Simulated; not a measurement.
Wanted: the native input for a run.

```
Task                : density of states
Functional          : PBEsol
Potentials or basis : all-electron PAW datasets made for the crystal
Cutoff              : 320 eV (chosen from the basis error)
k mesh              : 9 × 9 × 4
Occupations         : fermi-dirac, width 0.05 eV
Spin                : no spin polarisation
```

Crystal: P2W.

```xyz
6
Lattice="4.2500 -1.5840 0.0000 4.2500 1.5840 0.0000 -3.6613 0.0000 6.5066" Properties=species:S:1:pos:R:3 pbc="T T T"
W    -1.2420    0.0000    4.5969
W     6.0807    0.0000    1.9097
P     1.2017    0.0000    3.9248
P     3.6370    0.0000    2.5818
P     3.7539    0.0000    6.3498
P     1.0848    0.0000    0.1568
```

These files were run (other wordings do the same):

input.yaml

```yaml
crystal:
  lattice:
    - [4.25, -1.584, 0.0]
    - [4.25, 1.584, 0.0]
    - [-3.6613405039, 0.0, 6.5065921737]
  atoms:
    - { symbol: W, position: [0.1582, 0.1582, 0.7065] }
    - { symbol: W, position: [0.8418, 0.8418, 0.2935] }
    - { symbol: P, position: [0.4012, 0.4012, 0.6032] }
    - { symbol: P, position: [0.5988, 0.5988, 0.3968] }
    - { symbol: P, position: [0.862, 0.862, 0.9759] }
    - { symbol: P, position: [0.138, 0.138, 0.0241] }
kpoints:
  mp_grid: { grid: [9, 9, 4] }
scf:
  occupations: { method: fermi_dirac, width: 0.05 }
hamiltonian:
  xc: pbesol
  pseudopotentials: { kind: all_electron, datasets: crystal }
output:
  forces: true
  stress: true
  eigenvalues: true
  dos: { projected: false, de: 0.2, e_range: [-10, 8] }
```

Potentials or basis: all-electron PAW datasets made for the crystal.

Run with:

```bash
$ dft run input.yaml --threads 4 --pin off --max-ram 12288MiB --backend cpu --events-out ev --progress --plain --runs-dir out
```

Results of the run:

```
Pressure               : -2.5 GPa
Largest force          : 0.162 eV/Å
Band gap on the k mesh : none (metal or under the smearing width)
```

Caveat: the program warned that the printed levels may be off, so bands, gaps and densities of states are rough.

It took 29 s on 4 threads of Intel(R) Xeon(R) Platinum 8375C CPU @ 2.90GHz (Ice Lake), with other jobs on the host, peak memory 1.4 GiB.
